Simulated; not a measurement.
RbAu: the effect of functional

RbAu:

```
Au Rb
1.0
     4.17837    0.00000    0.00000
     0.00000    4.17837    0.00000
     0.00000    0.00000    4.17837
Au Rb
1 1
Direct
  0.00000 0.00000 0.00000
  0.50000 0.50000 0.50000
```

The cell isn't the ideal one: volume scaled by 1.06.

Alike in all runs:

* Program: an electronic-structure code
* Task: single point
* Potentials or basis: all-electron LAPW, scalar-relativistic
* Basis error allowed: 0.001 eV/atom
* k mesh: 7 × 7 × 7
* Occupations: fermi-dirac, width 0.05 eV
* Spin: no spin polarisation

One run gave: gap on the mesh 1.09 eV; pressure -1.4 GPa. Which functional did it use?
A. LDA
B. r2SCAN
C. PBEsol

C.

| functional | cutoff | gap on the mesh (eV) | pressure (GPa) |
| --- | --- | --- | --- |
| LDA | 126 eV (chosen from the basis error) | 1.07 | -2.8 |
| PBEsol | 125 eV (chosen from the basis error) | 1.09 | -1.4 |
| r2SCAN | 125 eV (chosen from the basis error) | 1.41 | -0.8 |

Caveats: spin-orbit coupling is left out, which moves the levels of the heavy elements; an odd mesh through Γ misses points on the zone boundary, where band edges often lie.

Wall time of the runs with 2 atoms in the input: LDA single point, 5.4 s; PBEsol single point, 7.3 s; r2SCAN single point, 8.5 s. They ran on one thread of Intel Xeon at 2.7 GHz. This isn't a like-for-like benchmark. The hosts were shared, and the program was a development build.
